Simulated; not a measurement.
## Trial inputs on CaS

All trials start from this input:

```yaml
crystal:
  lattice:
    - [0.0, 2.8523742917, 2.8523742917]
    - [2.8523742917, 0.0, 2.8523742917]
    - [2.8523742917, 2.8523742917, 0.0]
  atoms:
    - { symbol: Ca, position: [0.0, 0.0, 0.0] }
    - { symbol: S, position: [0.5, 0.5, 0.5] }
basis:
  ecutwfc: 420
kpoints:
  mp_grid: { grid: [4, 4, 4] }
hamiltonian:
  xc: pbe
scf:
  occupations: { method: gaussian, width: 0.1 }
output:
  forces: true
  stress: true
  eigenvalues: true
```

Command:

```bash
dft run input.yaml --threads 1 --pin off --max-ram 1331MiB --backend cpu --events-out ev --progress --plain --runs-dir out
```

The run converges in 7 SCF iterations on 8 irreducible k-points: pressure 0.31 GPa, gap on the sampled k-points 2.37 eV.

Settings here are deliberately varied, not converged. Each trial's input is given as a difference from the reference's; energies are extrapolated to zero smearing where there is one, and pressure is positive in compression. Charged cells sit in a uniform background, and their pressures hang on that convention.

Question: Trial 1:

```diff
 kpoints:
-  mp_grid: { grid: [4, 4, 4] }
+  mp_grid: { grid: [2, 1, 1] }
 scf:
+  convergence: { dr2_threshold: "1e-12 eV" }
```

What does the program give?

Answer: The run converges in 9 SCF iterations on 2 irreducible k-points: energy 1.63 eV per atom above the reference, pressure 11.98 GPa, gap on the sampled k-points 3.36 eV. It warns that the mesh lowers the symmetry.

Question: Trial 2:

```diff
 basis:
-  ecutwfc: 420
+  ecutwfc: 530
```

What does the program give?

Answer: The run converges in 6 SCF iterations on 8 irreducible k-points: energy 0.19 meV per atom below the reference, pressure 0.31 GPa, gap on the sampled k-points 2.37 eV.

Question: Trial 3:

```diff
 hamiltonian:
-  xc: pbe
+  xc: lda
```

What does the program give?

Answer: The run converges in 6 SCF iterations on 8 irreducible k-points: pressure -4.22 GPa, gap on the sampled k-points 2.15 eV.

Question: Trial 4 (volume scaled):

```diff
 crystal:
   lattice:
-    - [0.0, 2.8523742917, 2.8523742917]
-    - [2.8523742917, 0.0, 2.8523742917]
-    - [2.8523742917, 2.8523742917, 0.0]
+    - [0.0, 3.0726270615, 3.0726270615]
+    - [3.0726270615, 0.0, 3.0726270615]
+    - [3.0726270615, 3.0726270615, 0.0]
 basis:
-  ecutwfc: 420
+  ecutwfc: "24 Ry"
 kpoints:
-  mp_grid: { grid: [4, 4, 4] }
+  mp_grid: { grid: [2, 2, 2], shift: [0.5, 0.5, 0] }
 scf:
+  mixing: { algorithm: broyden, ndim: 20 }
+  max_iter: 52
```

How does this run end?

Answer: The run converges in 6 SCF iterations on 3 irreducible k-points: energy 126 meV per atom above the reference, pressure -8.14 GPa, gap on the sampled k-points 3.72 eV. It warns that the cutoff lies under the recommended one, 420 eV for these potentials; that the mesh lowers the symmetry.

Question: Trial 5:

```diff
 hamiltonian:
+  hubbard: { sites: [{ species: S, l: p, u_eff: 2.3 }] }
```

How does this run end?

Answer: The run converges in 7 SCF iterations on 8 irreducible k-points: pressure -0.08 GPa, gap on the sampled k-points 3.12 eV. Under a U the state reached may not be the lowest.

Question: Trial 6:

```diff
 basis:
+  precision: f64
 kpoints:
-  mp_grid: { grid: [4, 4, 4] }
+  mp_grid: { grid: [2, 2, 2], shift: [0.5, 0.5, 0.5] }
 hamiltonian:
+  dispersion: d3bjatm
 scf:
-  occupations: { method: gaussian, width: 0.1 }
+  occupations: { method: tetrahedron }
+  max_iter: 30
+  convergence: { dr2_threshold: "1e-8 eV" }
```

How does this run end?

Answer: The run converges in 8 SCF iterations on 2 irreducible k-points: pressure -2.34 GPa, gap on the sampled k-points 4.50 eV. It warns that the printed bands weren't solved further after the SCF; that the SCF threshold is loose for the stress; that the mesh lowers the symmetry; that forces and stress under tetrahedra may miss the energy's slope.

Question: Trial 7:

```diff
 basis:
-  ecutwfc: 420
+  ecutwfc: 180
 kpoints:
-  mp_grid: { grid: [4, 4, 4] }
+  mp_grid: { grid: [2, 2, 2] }
 hamiltonian:
-  xc: pbe
+  xc: lda
+  hubbard: { sites: [{ species: S, l: p, u_eff: 3.6 }] }
 scf:
-  occupations: { method: gaussian, width: 0.1 }
+  occupations: { method: cold, width: 0.012 }
+accuracy: high
+dielectric:
+  field_mesh: kpoints
```

How does this run end?

Answer: The program refuses the input:

```text
Error: dielectric: with output.stress: true / relax.cell: / md.ensemble: npt_langevin / elastic: — a dielectric run assembles no stress — the request is not carried onto its reference SCF, so the run would end without the tensor the deck asked for; drop the stress request and compute the stress in a separate scf run of the same crystal
```

Next try, with these keys changed back:

```diff
-dielectric:
-  field_mesh: kpoints
```

The run converges in 8 SCF iterations on 3 irreducible k-points: pressure 0.81 GPa (unreliable at so low a cutoff), gap on the sampled k-points 3.33 eV. It warns that the cutoff lies under the recommended one, 420 eV for these potentials.

Question: Trial 8:

```diff
+total_charge: 2
 kpoints:
-  mp_grid: { grid: [4, 4, 4] }
+  mp_grid: { grid: [2, 2, 2], shift: [0.25, 0.25, 0.25] }
 scf:
+  max_iter: 60
```

How does this run end?

Answer: The run converges in 8 SCF iterations on 4 irreducible k-points: pressure 33.60 GPa (with the neutralising background of the charged cell), no gap. It warns that the mesh lowers the symmetry.

Wall-clock times with 2 atoms in the input, where recorded: PBE single point (5 runs), 0.59 to 2 s each; PBE+D3(BJ)+ATM single point, 1.9 s; LDA+U single point, 2 s; PBE+U single point, 2.7 s; LDA single point, 3.4 s. They ran on one thread (processor not recorded). This isn't a like-for-like benchmark. The program was a development build.
